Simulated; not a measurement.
Predict the output of the script below (unnamed code through its Python package).

`srzro3.py`:
```python
'''Projected density of states of SrZrO3.'''

import dft
import numpy as np

xtal = (
    dft.Lattice.from_parameters(5.812358, 5.812358, 5.812358, alpha=119.81081, beta=90.50058, gamma=119.61212)
    .atom('Sr', [0.239459, 0.489459, 0.75])
    .atom('Sr', [0.760541, 0.510541, 0.25])
    .atom('Zr', [0.5, 0.0, 0.5])
    .atom('Zr', [0.0, 0.0, 0.0])
    .atom('O', [0.668022, 0.918022, 0.75])
    .atom('O', [0.331978, 0.081978, 0.25])
    .atom('O', [0.205019, 0.5, 0.205019])
    .atom('O', [0.794981, 0.0, 0.294981])
    .atom('O', [0.205019, 0.0, 0.705019])
    .atom('O', [0.794981, 0.5, 0.794981])
)

base = (
    xtal.calculation()
    .functional(dft.Functional.LDA)
    .kpoints(6, 6, 6, center='gamma')
    .occupations('fixed')
    .scf(extra_bands=26)
    .density_of_states(projected=True, method='smearing', broadening_width=0.15, energy_step=0.1)
)
out = base.run()
data = out.report

dos = out.density_of_states()
energy = np.asarray(dos.energies_ev) - dos.fermi_ev
curves = {}
for site in out.projected_density_of_states().sites:
    for shell in site.shells:
        weight = sum(np.sum(curve.g_bin_mean_per_ev, axis=0) for curve in shell.curves)
        name = f'{site.species} {shell.label}'
        curves[name] = curves.get(name, 0) + weight

print('E-EF   ' + ' '.join(f'{name:>8s}' for name in curves))
for e in np.arange(-10, 6 + 0.1, 1.0):
    print(f'{e:5.1f}  ' + ' '.join(f'{np.interp(e, energy, g):8.3f}' for g in curves.values()))
```

Output of `python srzro3.py`:
```text
DeckWarning: basis.ecutwfc = 420 eV, auto-derived from the records' recommended cutoffs: set by Sr (normal level)
E-EF      Sr 4S    Sr 5S    Sr 4P    Zr 4S    Zr 5S    Zr 4P    Zr 4D     O 2S     O 2P
-10.0     0.000    0.000    0.000    0.000    0.000    0.000    0.000    0.000    0.000
 -9.0     0.000    0.000    0.000    0.000    0.000    0.000    0.000    0.000    0.000
 -8.0     0.000    0.000    0.000    0.000    0.000    0.000    0.000    0.000    0.000
 -7.0     0.000    0.000    0.000    0.000    0.000    0.000    0.000    0.000    0.000
 -6.0     0.000    0.000    0.000    0.000    0.000    0.000    0.000    0.000    0.000
 -5.0     0.000    0.000    0.000    0.000    0.000    0.000    0.000    0.000    0.000
 -4.0     0.000    0.002    0.000    0.000    0.000    0.000    0.010    0.000    0.024
 -3.0     0.019    0.160    0.081    0.025    0.216    0.062    1.932    0.080    6.709
 -2.0     0.005    0.057    0.076    0.013    0.060    0.106    1.307    0.068    8.174
 -1.0     0.004    0.071    0.051    0.008    0.026    0.047    0.257    0.053    8.074
  0.0     0.000    0.002    0.011    0.000    0.001    0.011    0.010    0.002    2.755
  1.0     0.000    0.000    0.000    0.000    0.000    0.000    0.000    0.000    0.000
  2.0     0.000    0.000    0.000    0.000    0.000    0.000    0.000    0.000    0.000
  3.0     0.000    0.000    0.000    0.000    0.000    0.000    0.000    0.000    0.000
  4.0     0.000    0.007    0.001    0.000    0.001    0.000    1.786    0.002    0.108
  5.0     0.002    0.050    0.005    0.002    0.013    0.001    3.099    0.014    0.672
  6.0     0.019    0.378    0.010    0.006    0.069    0.003    4.284    0.091    1.342
```
(Warnings from the package without file and line.)

No spin polarisation was allowed. Semilocal gaps usually lie well under measured ones. Under fixed occupations the level called the Fermi level is the highest filled one on the SCF mesh; off the mesh a filled band can lie a little above it. The empty d shell of the heavier alkali and alkaline-earth atoms, which makes much of a conduction band, may have no channel. The crystal has a gap of about 3.51 eV on the mesh; density of states inside it is the tail of the broadening. This cell is a computed structure, which may not be the phase found in nature. Curves are summed over the cell's atoms. Only shells that the potentials hold have channels, so projections don't add up to the total, least of all where a shell is missing (p of most metals); heights and places of peaks move with the mesh. The density of states is complete only as far up as bands were computed. Wall time of the script: 32 s on 1 thread of Arm Neoverse V1 (shared host), peak memory 0.62 GiB.
